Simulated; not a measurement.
Runs of the program on CaAs2Pd2. It takes space group I4/mmm (No. 139, tetragonal). The conventional cell has a = 4.310 Å, b = 4.310 Å, c = 10.227 Å, α = 90.00°, β = 90.00°, γ = 90.00°. Pd (site symmetry -4m2) is surrounded by 4 As at 2.53 Å. Around As (site symmetry 4mm) lie 1 As at 2.46 Å and 4 Pd at 2.53 Å. Ca (site symmetry 4/mmm) has 8 As at 3.29 Å and 8 Pd at 3.34 Å as nearest neighbours. The cell is a database's computed one.

| task | level | spin | cell | points for each segment of the path | gap on the mesh (eV) | pressure (GPa) | relaxed volume (Å³/atom) | largest force (eV/Å) |
| --- | --- | --- | --- | --- | --- | --- | --- | --- |
| band structure | r2SCAN | SOC, no magnetisation | as given | 14 | none | -0.3 | - | 0.05 |
| relaxation of cell and atoms | r2SCAN+D4 | off | relaxed | - | none | 0.0 | 18.71 | - |
| relaxation of cell and atoms | r2SCAN+D3(BJ)-ATM | off | relaxed | - | none | 0.0 | (b) | - |
| relaxation of cell and atoms | r2SCAN | off | relaxed | - | none | 0.0 | 18.91 | - |
| band structure | r2SCAN | off | as given | 14 | none | -0.3 | - | (a) |

Alike in all rows: potentials or basis built-in PAW; k mesh 9 × 9 × 9; cutoff (eV) 500; smearing fermi-dirac 0.05 eV.

Estimate the missing entries.

(a) 0.06; (b) 18.65.

Caveats: the PAW data sets come from PBE, with cores solved anew for the run's functional, which leaves a small shift of forces and pressure; the plane-wave basis is chosen anew once the cell has moved, so the energies of steps on either side of that aren't comparable (some runs); pairwise dispersion overbinds metals, which lowers pressure and volume (some runs).

A k mesh can miss the band edges, and rows without SOC leave out spin-orbit coupling on As, Pd.

A gap of «none» marks a metal or a gap under the smearing width.

Cost: 5 timed runs behind this (inputs of 5 atoms) took 62 s to 8.4 min of wall time each (median 98 s), on 2 threads of Arm Neoverse V1 or Arm Neoverse V2. For example: r2SCAN band structure, 62 s; r2SCAN cell relaxation, 87 s; r2SCAN+D4 cell relaxation, 98 s; r2SCAN band structure with spin-orbit coupling, 8.4 min. Launch command: `dft run input.yaml --threads 2 --pin off --max-ram 5632MiB --backend cpu --events-out ev --progress --plain --runs-dir out`. Each time covers all that its run computed. The hosts were shared with other jobs. The program was a development build.
